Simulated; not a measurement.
## What moves the field gradients of YH3O3?

Cell of run 1: a COD entry, ions relaxed with PBE at fixed cell.

Space group P6_3/m (No. 176); a = 6.2610, c = 3.5440 Å, γ = 120.00°.

| site | Wyckoff | site symmetry | x | y | z |
| --- | --- | --- | --- | --- | --- |
| Y | 2c | -6.. | 0.3333 | 0.6667 | 0.2500 |
| H | 6h | m.. | 0.2754 | 0.1351 | 0.2500 |
| O | 6h | m.. | 0.3947 | 0.3103 | 0.2500 |

One atom of each set is listed.

All runs are DFT with the program (plane waves and PAW, scalar-relativistic unless spin–orbit coupling is named, Γ-centred meshes, Fermi–Dirac smearing where given) in this cell.

Run 1: PBE, atoms relaxed; 420 eV, 5×5×7 k-points, smearing 0.02 eV.
Run 2: r2SCAN, at the relaxed atoms; 500 eV, 5×5×7 k-points, smearing 0.02 eV.
Run 3: PBE with spin–orbit coupling, at the relaxed atoms; 420 eV, 5×5×7 k-points, smearing 0.02 eV.
Run 4: PBE, gradients read without the response of the cores, at the relaxed atoms; 420 eV, 5×5×7 k-points, smearing 0.02 eV.

```json
{"run": "1", "Y V_zz (η)": "-4.25 (0.00)", "H V_zz (η)": "4.32 (0.02)", "O V_zz (η)": "12.18 (0.05)"}
{"run": "2", "Y V_zz (η)": "-4.27 (0.00)", "H V_zz (η)": "4.25 (0.02)", "O V_zz (η)": "12.84 (0.05)"}
{"run": "3", "Y V_zz (η)": "-4.25 (0.00)", "H V_zz (η)": "4.32 (0.02)", "O V_zz (η)": "12.18 (0.05)"}
{"run": "4", "Y V_zz (η)": "?", "H V_zz (η)": "?", "O V_zz (η)": "?"}
```

V_zz in 10²¹ V/m².

Q: Estimate the row of run 4.

A: Y: -4.16 (0.00); H: 4.32 (0.02); O: 12.52 (0.05). It lies nearest to run 2, from whose tensors on these sites it differs by 0.32 at most (largest principal value of the difference, on O). Taken one at a time, the functional (r2SCAN with its higher cutoff) moves the tensors on these sites by up to 0.66 (largest principal value of the change, on O), the response of the cores by 0.34 (O), spin–orbit coupling by 0.00.

In run 2 the atoms aren't at the calculated equilibrium (largest force 0.41 eV/Å). The entry's hydrogen positions were far off; the other atoms hardly move on relaxation.

Timing: 4 timed runs behind this (inputs of 14 atoms) took 5.9 to 41 s of wall time each, on one thread of Intel Xeon Platinum 8488C (Sapphire Rapids). Launch command: `dft run input.yaml --threads 1 --pin off --max-ram 2560MiB --backend cpu --events-out ev --progress --plain --runs-dir out`. The hosts were shared, and the program was a development build.
